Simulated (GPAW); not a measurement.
# HfS3 (P2_1/m) in GPAW: settings compared

Aim: see how the results for HfS3 move with the level of theory and the settings. Levels: r2SCAN, TB-mBJ. Tasks: band structure, single point.

All numbers are computed with GPAW 26.7.0; they aren't measurements. Logs are shortened: lines on timing, memory, paths and dates and some standing lists are left out, and cuts for length are marked. The log counts tension as positive stress, the text compression.

**What was measured.**

From “Insulator-to-superconductor transition in quasi-one-dimensional HfS3 under pressure”, 2021, arxiv:2111.02060, for a bulk crystal of HfS3: band gap 2.45 eV (optical).

The runs below are set against these values where they give the same quantity.

### 1 The structure

The structure is monoclinic, space group P2_1/m (No. 11). The conventional cell has a = 5.134 Å, b = 3.599 Å, c = 9.169 Å, α = 90.00°, β = 97.56°, γ = 90.00°. Hf (site symmetry m) has 8 S at 2.58 to 2.72 Å as nearest neighbours. Around S (site symmetry m) lie 1 S at 2.07 Å. S (site symmetry m) is surrounded by 4 Hf at 2.58 to 2.72 Å. S (site symmetry m) is surrounded by 1 S at 2.07 Å.

The cell is a database's computed one.

### 2 Band structure, r2SCAN

The input, run.py:

```python
from ase import Atoms
from ase.dft.bandgap import bandgap
from ase.io import write
from ase.units import GPa
from gpaw import GPAW, PW

atoms = Atoms(['Hf', 'Hf', 'S', 'S', 'S', 'S', 'S', 'S'],
              cell=[[5.1340115123, 0.0, 0.0],
                    [0.0, 3.59888445, 0.0],
                    [-1.205881944, 0.0, 9.0894540011]],
              scaled_positions=[[0.71441515, 0.25, 0.34864046],
                                [0.28558485, 0.75, 0.65135954],
                                [0.47284278, 0.75, 0.17804855],
                                [0.52715722, 0.25, 0.82195145],
                                [0.76229764, 0.75, 0.55190101],
                                [0.23770236, 0.25, 0.44809899],
                                [0.12427096, 0.25, 0.82181522],
                                [0.87572904, 0.75, 0.17818478]],
              pbc=True)

calc = GPAW(mode=PW(600),
            xc='MGGA_X_R2SCAN+MGGA_C_R2SCAN',
            kpts={'size': (4, 5, 2), 'gamma': True},
            occupations={'name': 'fermi-dirac', 'width': 0.05},
            nbands=53,
            convergence={'density': 1e-05, 'energy': 1e-05},
            maxiter=150,
            txt='gpaw.txt')
atoms.calc = calc
energy = atoms.get_potential_energy()
forces = atoms.get_forces()
stress = atoms.get_stress()
calc.write('gs.gpw')
write('result.traj', atoms)
print(f'Energy: {energy:.6f} eV')
print('Forces (eV/A):')
print(forces.round(4))
print('Stress (GPa):', (stress / GPa).round(3))
print('Fermi level:', round(calc.get_fermi_level(), 4), 'eV')
print(f'Gap: {bandgap(calc)[0]:.4f} eV, direct: {bandgap(calc, direct=True)[0]:.4f} eV')

path = atoms.cell.bandpath('GYHCEM1AXH1,MDZ,YD', npoints=80, eps=1e-4)
bs_calc = calc.fixed_density(kpts=path, symmetry='off', nbands=83,
                             convergence={'bands': 'CBM+6.0', 'eigenstates': 1e-6}, txt='bands.txt')
bs = bs_calc.band_structure()
bs.write('bs.json')
print(f'Gap on the path: {bandgap(bs_calc)[0]:.4f} eV')
```

Potentials or basis: GPAW PAW data sets (gpaw-data 1.2.1), pw.

Run with:

```bash
$ OMP_NUM_THREADS=1 python run.py
```

gpaw.txt:

```text
__  _  _
 | _ |_)|_||  |
 |__||  | ||/\| - 26.7.0

Input parameters:
  mode=PW(ecut=600.0),
  convergence={'density': 1e-05, 'energy': 1e-05},
  kpts=MonkhorstPack(size=(4, 5, 2), gamma=True),
  maxiter=150,
  nbands=53,
  occupations=Occupations(name='fermi-dirac', width=0.05),
  xc=XC(name='MGGA_X_R2SCAN+MGGA_C_R2SCAN')

Diagonalizing LCAO Hamiltonian
Converting LCAO to pw mode

       S    S
           Hf
                 S

          S
                Hf
               S    S

Atoms  # Å, Bohr magnetons
|   | symbol |         x |        y |        z |    initial magnetic moments |
|---|--------|-----------|----------|----------|-----------------------------|
| 0 |     Hf |  3.247396 | 0.899721 | 3.168951 | ( 0.0000,  0.0000,  0.0000) |
| 1 |     Hf |  0.680733 | 2.699163 | 5.920503 | ( 0.0000,  0.0000,  0.0000) |
| 2 |      S |  2.212875 | 2.699163 | 1.618364 | ( 0.0000,  0.0000,  0.0000) |
| 3 |      S |  1.715255 | 0.899721 | 7.471090 | ( 0.0000,  0.0000,  0.0000) |
| 4 |      S |  3.248117 | 2.699163 | 5.016479 | ( 0.0000,  0.0000,  0.0000) |
| 5 |      S |  0.680012 | 0.899721 | 4.072975 | ( 0.0000,  0.0000,  0.0000) |
| 6 |      S | -0.353004 | 0.899721 | 7.469852 | ( 0.0000,  0.0000,  0.0000) |
| 7 |      S |  4.281133 | 2.699163 | 1.619602 | ( 0.0000,  0.0000,  0.0000) |

Unit cell  # Å
| periodic |         x |        y |        z |  lengths |    angles |
|----------|-----------|----------|----------|----------|-----------|
|      yes |  5.134012 | 0.000000 | 0.000000 | 5.134012 | 90.000000 |
|      yes |  0.000000 | 3.598884 | 0.000000 | 3.598884 | 97.557199 |
|      yes | -1.205882 | 0.000000 | 9.089454 | 9.169096 | 90.000000 |

Number of symmetries: 2
Symmetry operations  # r_c * U_cc + t_c -> r_c
|   | kind |            matrix            |
|---|------|------------------------------|
| 0 |  E   |  1, 0, 0,  0, 1, 0,  0, 0, 1 |
| 1 |  i   | -1, 0, 0,  0,-1, 0,  0, 0,-1 |

BZ-sampling:
  Number of BZ points: 40
  Number of IBZ points: 22

  Monkhorst-Pack size: [4, 5, 2]
  Monkhorst-Pack shift: [0.125, 0.0, 0.25]

K-points  # in reciprocal-cell coordinates
|     |                                coordinates |     weight |
|-----|--------------------------------------------|------------|
|   0 | (  0.00000000,   0.00000000,   0.00000000) | 0.02500000 |
|   1 | (  0.00000000,   0.00000000,   0.50000000) | 0.02500000 |
|   2 | (  0.00000000,   0.20000000,   0.00000000) | 0.05000000 |
|   3 | (  0.00000000,   0.20000000,   0.50000000) | 0.05000000 |
|   4 | (  0.00000000,   0.40000000,   0.00000000) | 0.05000000 |
|   5 | (  0.00000000,   0.40000000,   0.50000000) | 0.05000000 |
|   6 | (  0.25000000,  -0.40000000,   0.00000000) | 0.05000000 |
|   7 | (  0.25000000,  -0.40000000,   0.50000000) | 0.05000000 |
|   8 | (  0.25000000,  -0.20000000,   0.00000000) | 0.05000000 |
|   9 | (  0.25000000,  -0.20000000,   0.50000000) | 0.05000000 |
| ... |                                            |            |
|  21 | (  0.50000000,   0.40000000,   0.50000000) | 0.05000000 |

Plane wave coefficients: 5631
Cutoff: 600.0 eV

Spin-components: 1 (collinear spins)
Bands:           53
Projectors:      42
Spin-degeneracy: 2
Datatype:        complex128

Parallelization:
  kpt:    1
  domain: 1
  band:   1

Density:
  Valence electrons: 60.0
  Components: 1
  Grid points: [30 21 54]
  Charge: 0.0  # |e|

Potential:
  Grid points: [30 21 54]

species:
  Hf:
    name:    Hafnium
    Z:       72.0
    valence: 12
    core:    60
    charge:  0.0  # [|e|]
    compensation charges:
      type: gauss
      rc: 0.41  # [Å]
      lmax: 2
    cutoffs:
      filter: 2.36  # [Å]
      core: 4.02  # [Å]
    projectors
    | kind |    occ | energy [eV] | rcut [Å] |
    |------|--------|-------------|----------|
    |   5s |  2.000 |     -66.831 |    1.397 |
    |   6s |  2.000 |      -5.097 |    1.397 |
    |   5p |  6.000 |     -35.599 |    1.307 |
    |   6p |  0.000 |      -1.401 |    1.307 |
    |   5d |  2.000 |      -2.699 |    1.334 |
    |    d |        |      24.513 |    1.334 |

    Using partial waves for Hf as LCAO basis

  S:
    name:    Sulfur
    Z:       16.0
    valence: 6
    core:    10
    charge:  0.0  # [|e|]
    compensation charges:
      type: gauss
      rc: 0.24  # [Å]
      lmax: 2
    cutoffs:
      filter: 1.77  # [Å]
      core: 1.66  # [Å]
    projectors
    | kind |    occ | energy [eV] | rcut [Å] |
    |------|--------|-------------|----------|
    |   3s |  2.000 |     -17.254 |    0.974 |
    |   3p |  4.000 |      -7.008 |    0.979 |
    |    s |        |       9.957 |    0.974 |
    |    p |        |      20.203 |    0.979 |
    |    d |        |       0.000 |    0.900 |

    Using partial waves for S as LCAO basis

Reference energy: -884917.949936  # eV

eigensolver:
  PPCG
  Converge bands: occupied
  niter=2

density mixing:
  MSR1-Mixer
  Pratt-step length: 0.05
  Maximum mixing coefficient: 0.75
  Old densities: 10
  SVD Regularization: 0.005
  Good broyden scale: 1.0
  Trust region scale: 1.0
  Backstep threshold: 4.0
  History deletion threshold: 6.0
  Fourier metric: weight=20.0, sigma=0.015

occupation numbers:
  Fermi-Dirac:
    width: 0.0500  # eV

poisson solver:
  ecut: 4800.0  # eV

xc functional:
  name: MGGA_X_R2SCAN+MGGA_C_R2SCAN with 2 nearest neighbor stencil

convergence criteria:
[... 6 lines left out ...]
|iter     | |      energy | eigst |  dens |
|---------|-|-------------|-------|-------|
|iter:   1| | -112.238089 | +0.32 |       |
|iter:   2| |  -99.239773 | -1.00 | -1.07 |
|iter:   3| | -101.966522 | -0.52 | -1.09 |
|iter:   4| |  -98.876724 | -1.01 | -1.10 |
|iter:   5| |  -98.836841 | -2.10 | -1.55 |
|iter:   6| |  -98.837946 | -2.59 | -1.77 |
|iter:   7| |  -98.838025 | -3.77 | -2.44 |
|iter:   8| |  -98.838151c| -4.94 | -3.05 |
|iter:   9| |  -98.838150c| -6.01 | -3.58 |
|iter:  10| |  -98.838151c| -7.15 | -4.17 |
|iter:  11| |  -98.838151c| -7.64c| -4.60 |
|iter:  12| |  -98.838151c| -8.01c| -5.10c|

Converged in 12 steps
Energy contributions relative to reference atoms: (reference = -884917.949936)

Energy contributions:
  Kinetic:          44.676704
  Coulomb:         -45.589138
  Zero:             -1.150105
  External:          0.000000
  Xc:              -96.775612
  Entropy:          -0.000000
  Spinorbit:         0.000000
  ----------------------------
  Free energy:     -98.838151
  Extrapolated:    -98.838151

dipole moment: (-0.000031, -0.000028, -0.000071)  # |e|*Ang

Fermi level: 6.127
Eigenvalues  # (at kpt = [0.000, 0.000, 0.000])
| band index |      eig [eV] | occ [0-2] |
|------------|---------------|-----------|
|          0 |       -58.103 |     2.000 |
|        ... |               |           |
|         22 |         3.236 |     2.000 |
|         23 |         4.254 |     2.000 |
|         24 |         4.740 |     2.000 |
|         25 |         4.930 |     2.000 |
|         26 |         4.969 |     2.000 |
|         27 |         5.091 |     2.000 |
[... 8 lines left out ...]
|         36 |        10.231 |     0.000 |
|         37 |        10.353 |     0.000 |
|        ... |               |           |
|         52 |        16.366 |     0.000 |

Gap: 1.471 eV
Transition (v -> c):
  (s=0, k=0, n=29, [0.00, 0.00, 0.00]) -> (s=0, k=1, n=30, [0.00, 0.00, 0.50])
Direct/indirect transitions are different
Direct gap: 1.500 eV
Transition at: (s=0, k=1, n=29, [0.00, 0.00, 0.50])

Forces  # eV/Ang
|        x |        y |        z |
|----------|----------|----------|
|  0.00173 |  0.00000 |  0.05053 |  # Hf   0
| -0.00173 | -0.00000 | -0.05053 |  # Hf   1
| -0.21065 | -0.00000 | -0.06130 |  # S    2
|  0.21065 |  0.00000 |  0.06130 |  # S    3
| -0.00602 |  0.00002 |  0.06206 |  # S    4
|  0.00602 | -0.00002 | -0.06206 |  # S    5
| -0.20997 | -0.00000 |  0.07121 |  # S    6
|  0.20997 |  0.00000 | -0.07121 |  # S    7

Stress tensor  # eV/Ang^3
|         x |         y |         z |
|-----------|-----------|-----------|
| -0.007245 |  0.000000 | -0.000032 |
|  0.000000 | -0.006760 |  0.000000 |
| -0.000032 |  0.000000 | -0.004704 |

# Writing to gs.gpw (mode='')
```

Wall time 23 min (1 thread of Arm Neoverse V2, shared host); peak memory 1.2 GiB.

Results:

```
Free energy             : -98.8382 eV
Pressure                : 1.0 GPa
Largest force           : 0.222 eV/Å
Band gap on the k mesh  : 1.47 eV, indirect (least direct gap 1.50 eV)
Band gap along the path : 1.47 eV, indirect (least direct gap 1.50 eV)
```

Forces in eV/Å, atoms in the order of the input:
```
Hf   0.002  0.000  0.051
Hf  -0.002  0.000 -0.051
S   -0.211  0.000 -0.061
S    0.211  0.000  0.061
S   -0.006  0.000  0.062
S    0.006  0.000 -0.062
S   -0.210  0.000  0.071
S    0.210  0.000 -0.071
```

Stress tensor (GPa, compression positive):
```
1.16 0.00 0.01
0.00 1.08 0.00
0.01 0.00 0.75
```

Levels at the corners of the path, in eV from the valence-band top:
```csv
point,band 27,band 28,band 29,band 30,band 31,band 32,band 33,band 34
Γ,-0.39,-0.27,-0.17,0.00,1.54,2.18,4.09,4.17
Y,-0.34,-0.28,-0.21,-0.03,1.47,2.27,4.07,4.18
H,-0.97,-0.44,-0.24,-0.22,1.84,1.98,2.22,2.31
C,-1.00,-0.52,-0.26,-0.22,1.82,2.00,2.22,2.28
E,-1.60,-1.60,-1.07,-1.07,2.19,2.19,3.98,3.98
M1,-1.59,-1.59,-1.06,-1.06,2.21,2.21,3.94,3.94
A,-1.66,-1.66,-0.98,-0.98,2.18,2.18,3.91,3.91
X,-0.61,-0.22,-0.21,-0.17,1.82,2.01,2.19,2.26
H1,-0.97,-0.44,-0.24,-0.22,1.84,1.98,2.22,2.31
M,-1.59,-1.59,-1.06,-1.06,2.21,2.21,3.94,3.94
D,-1.93,-1.93,-0.78,-0.78,4.05,4.05,4.48,4.48
Z,-1.89,-1.89,-0.78,-0.78,4.03,4.03,4.46,4.46
Y,-0.34,-0.28,-0.21,-0.03,1.47,2.27,4.07,4.18
D,-1.93,-1.93,-0.78,-0.78,4.05,4.05,4.48,4.48
```

Caveat: the PAW data sets were made with another functional, which shifts forces and pressure a little; spin-orbit coupling is left out, which moves the levels of the heavy elements.

### 3 Single point, TB-mBJ

The input, run.py:

```python
from ase import Atoms
from ase.dft.bandgap import bandgap
from ase.io import write
from gpaw import GPAW, PW

atoms = Atoms(['Hf', 'Hf', 'S', 'S', 'S', 'S', 'S', 'S'],
              cell=[[5.1340115123, 0.0, 0.0],
                    [0.0, 3.59888445, 0.0],
                    [-1.205881944, 0.0, 9.0894540011]],
              scaled_positions=[[0.71441515, 0.25, 0.34864046],
                                [0.28558485, 0.75, 0.65135954],
                                [0.47284278, 0.75, 0.17804855],
                                [0.52715722, 0.25, 0.82195145],
                                [0.76229764, 0.75, 0.55190101],
                                [0.23770236, 0.25, 0.44809899],
                                [0.12427096, 0.25, 0.82181522],
                                [0.87572904, 0.75, 0.17818478]],
              pbc=True)

calc = GPAW(mode=PW(600),
            xc='TB09',
            kpts={'size': (4, 6, 2), 'gamma': True},
            occupations={'name': 'fermi-dirac', 'width': 0.05},
            nbands=53,
            convergence={'density': 1e-05, 'energy': 1e-05},
            eigensolver='cg',
            maxiter=150,
            txt='gpaw.txt')
atoms.calc = calc
energy = atoms.get_potential_energy()
calc.write('gs.gpw')
write('result.traj', atoms)
print('Fermi level:', round(calc.get_fermi_level(), 4), 'eV')
print(f'Gap: {bandgap(calc)[0]:.4f} eV, direct: {bandgap(calc, direct=True)[0]:.4f} eV')
```

Potentials or basis: GPAW PAW data sets for LDA (gpaw-data 1.2.1), pw.

Run with:

```bash
$ OMP_NUM_THREADS=1 python run.py
```

Wall time 13 min (1 thread of Arm Neoverse V2, shared host); peak memory 0.54 GiB.

The run converged. Its results:

| Item | Value |
| --- | --- |
| Band gap on the k mesh | 1.84 eV, indirect (least direct gap 1.87 eV) |

Levels at points of the mesh, in eV from the valence-band top:
```csv
k point,band 27,band 28,band 29,band 30,band 31,band 32,band 33,band 34
"(0.00, 0.00, 0.00)",-0.37,-0.27,-0.19,0.00,1.90,2.56,4.30,4.35
"(0.00, 0.00, 0.50)",-0.29,-0.29,-0.22,-0.03,1.84,2.63,4.31,4.33
"(0.00, 0.50, 0.00)",-1.77,-1.77,-0.71,-0.71,4.30,4.30,4.77,4.77
"(0.00, 0.50, 0.50)",-1.80,-1.80,-0.71,-0.71,4.32,4.32,4.79,4.79
"(0.50, 0.00, 0.00)",-0.54,-0.23,-0.21,-0.20,2.21,2.37,2.53,2.59
"(0.50, 0.00, 0.50)",-0.84,-0.46,-0.27,-0.24,2.21,2.37,2.56,2.61
"(0.50, 0.50, 0.00)",-1.54,-1.54,-0.90,-0.90,2.54,2.54,4.15,4.15
"(0.50, 0.50, 0.50)",-1.49,-1.49,-0.98,-0.98,2.55,2.55,4.21,4.21
```

Caveat: a model potential gives levels but no total energy; the PAW data sets were made with another functional, which shifts forces and pressure a little; spin-orbit coupling is left out, which moves the levels of the heavy elements.

### 4 For comparison

An earlier run on the cell as given: functional PBE; potentials or basis GPAW PAW data sets (gpaw-data 1.2.1); cutoff 600 eV; basis pw; k mesh 5 × 7 × 3; occupations fermi-dirac, width 0.05 eV; no spin polarisation.

- Pressure: 2.2 GPa
- Largest force: 0.512 eV/Å
- Band gap on the k mesh: 1.12 eV, indirect (least direct gap 1.15 eV)

### 5 Summary

| task | level | potentials or basis | k mesh | band path | band points | gap on the mesh (eV) | pressure (GPa) | largest force (eV/Å) |
| --- | --- | --- | --- | --- | --- | --- | --- | --- |
| band structure | r2SCAN | GPAW PAW data sets (gpaw-data 1.2.1), pw | 4 × 5 × 2 | GYHCEM1AXH1,MDZ,YD | 80 | 1.47 | 1.0 | 0.22 |
| single point | TB-mBJ | GPAW PAW data sets for LDA (gpaw-data 1.2.1), pw | 4 × 6 × 2 | - | - | 1.84 | - | - |
| single point | PBE | GPAW PAW data sets (gpaw-data 1.2.1), pw | 5 × 7 × 3 | - | - | 1.12 | 2.2 | 0.51 |

Alike in all rows: no spin polarisation; cell as given; cutoff (eV) 600; smearing fermi-dirac 0.05 eV.

Caveats: spin-orbit coupling is left out, which moves the levels of the heavy elements; the PAW data sets were made with another functional, which shifts forces and pressure a little (some runs); a model potential gives levels but no total energy (some runs); an odd mesh through Γ misses points on the zone boundary, where band edges often lie (some runs); this functional lacks dispersion, which binds the layers, so the pressure and a relaxed spacing across them are unreliable (some runs).

Total energies depend on the potentials used, so only differences within one code and one set of settings carry meaning.

### 6 Against experiment

Step 2. A measured gap of HfS3 is 2.45 eV (optical; “Insulator-to-superconductor transition in quasi-one-dimensional HfS3 under pressure”, 2021, arxiv:2111.02060); the calculated 1.47 eV misses it by -0.98 eV. Spin-orbit coupling on Hf is left out. The value is that of r2SCAN, without temperature or zero-point motion. The cell is a database's relaxed one, not the measured one, which moves gaps too.

Step 3. Against the measured gap of HfS3, 2.45 eV (optical; “Insulator-to-superconductor transition in quasi-one-dimensional HfS3 under pressure”, 2021, arxiv:2111.02060), the calculated 1.84 eV is off by -0.61 eV. Spin-orbit coupling on Hf is left out. The value is that of TB-mBJ on a finite k mesh, which can miss the band edges, without temperature or zero-point motion. The cell is a database's relaxed one, not the measured one, which moves gaps too.
